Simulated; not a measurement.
SnS:

```
CELL_PARAMETERS angstrom
0.00000 3.26514 3.26514
3.26514 0.00000 3.26514
3.26514 3.26514 0.00000
ATOMIC_POSITIONS crystal
Sn 0.00000 0.00000 0.00000
S 0.25000 0.25000 0.25000
```

Measurements of this composition are mostly on another form, of space group No. 62.

- Program: an electronic-structure code
- Task: relaxation of cell and atoms
- Functional: RPBE
- Potentials or basis: all-electron LAPW, scalar-relativistic
- Basis error allowed: 0.001 eV/atom
- k mesh: 7 × 7 × 7
- Occupations: fermi-dirac, width 0.05 eV
- Spin: no spin polarisation

At the start: volume 34.81 Å³/atom.

Problem. Where does the relaxation end?

Solution. Over 4 steps the energy falls by 4.8 meV/atom and the volume is 36.10 Å³/atom (+3.7 %); space group F-43m (No. 216, to 0.05 Å).

Step by step:
```
step  energy change (eV)  largest force (eV/Å)  volume (Å³)
   1              0.0000                0.0000        69.62
   2             -0.0091                0.0000        72.78
   3             -0.0097                0.0000        72.20
   4             -0.0097                0.0000        72.20
```

Final structure:
```
Sn S
1.0
     0.00000    3.30497    3.30497
     3.30497    0.00000    3.30497
     3.30497    3.30497    0.00000
Sn S
1 1
Direct
  0.00000 0.00000 0.00000
  0.25000 0.25000 0.25000
```

Time and hardware: the RPBE cell relaxation behind this (2 atoms in its input) took 20 s of wall time on one thread of Arm Neoverse V2, with a peak memory of 0.27 GiB. Launch command: `dft run input.yaml --threads 1 --pin off --max-ram 3072MiB --backend cpu --events-out ev --progress --plain --runs-dir out`. The host was shared, so the time is rough. The program was a development build.
